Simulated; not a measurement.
**HfO2: an elastic constant from a strain scan**

Method: DFT PBE, scalar-relativistic, plane waves, PAW. Cutoff 420 eV, Γ-centred 8×8×8 k-points, Gaussian smearing of 0.05 eV. Spin–orbit coupling is left out, which can shift energies with elements as heavy as these. No spin polarisation. Energies are free energies at this smearing, counted from the undisturbed cell; pressure is positive in compression.

The starting cell (relaxed at this level; this fluorite-type form isn't the usual structure):

```
Hf O
1.0
     0.00000    2.54881    2.54881
     2.54881    0.00000    2.54881
     2.54881    2.54881    0.00000
Hf O
1 2
Direct
  0.00000 0.00000 0.00000
  0.25000 0.25000 0.25000
  0.75000 0.75000 0.75000
```

The cell is strained by ε times the Voigt pattern (1, 0, 0, 0, 0, 0) (xx, yy, zz, yz, xz, xy; engineering shear) with fractional coordinates fixed. The cell holds 3 atoms in V0 = 33.12 Å³. The stress column is τ = (1/V0) dE/dε, got from the stress tensor σ (compression positive) at each point as −det(1 + εP) σ : P(1 + εP)⁻¹, with P the pattern as a tensor.

| ε | ΔE (meV/atom) | τ (GPa) |
| --- | --- | --- |
| -0.0600 | 74.138 | -37.594 |
| -0.0450 | 40.754 | -27.191 |
| -0.0300 | 17.704 | -17.497 |
| -0.0150 | 4.315 | -8.457 |
| 0.0000 | 0.000 | 0.003 |
| 0.0150 | 4.118 | 7.936 |
| 0.0300 | 16.253 | 15.399 |
| 0.0450 | 35.843 | 22.423 |
| 0.0525 | 48.269 | 25.775 |
| 0.0600 | ? | ? |

Q: Which combination of elastic constants does this scan measure, and how large is it?

A: For small ε, τ = τ0 + Kε with K = pᵀCp, which for this pattern is C11 in the cubic axes. The parabola through τ at ε = -0.0150, 0 and 0.0150 has slope K = 546 GPa at zero. The energies per cell, E = NΔE, of the same two points give K = 2[E(ε₊)/ε₊ − E(ε₋)/ε₋]/[(ε₊ − ε₋)V0] = 544 GPa, in agreement.

Q: Predict the withheld row at ε = 0.0600 from the harmonic law, and compare.

A: ΔE = V0(τ0 ε + Kε²/2)/N = 67.781 meV/atom and τ = 32.79 GPa. The calculation gives 62.435 meV/atom and 29.03 GPa: the energy lies 8 % below the harmonic value, as bonds soften when stretched.

Cost: 10 runs of about 0.39 core-minutes in all, on Intel Xeon Platinum 8259CL (Skylake/Cascade Lake) (shared hosts).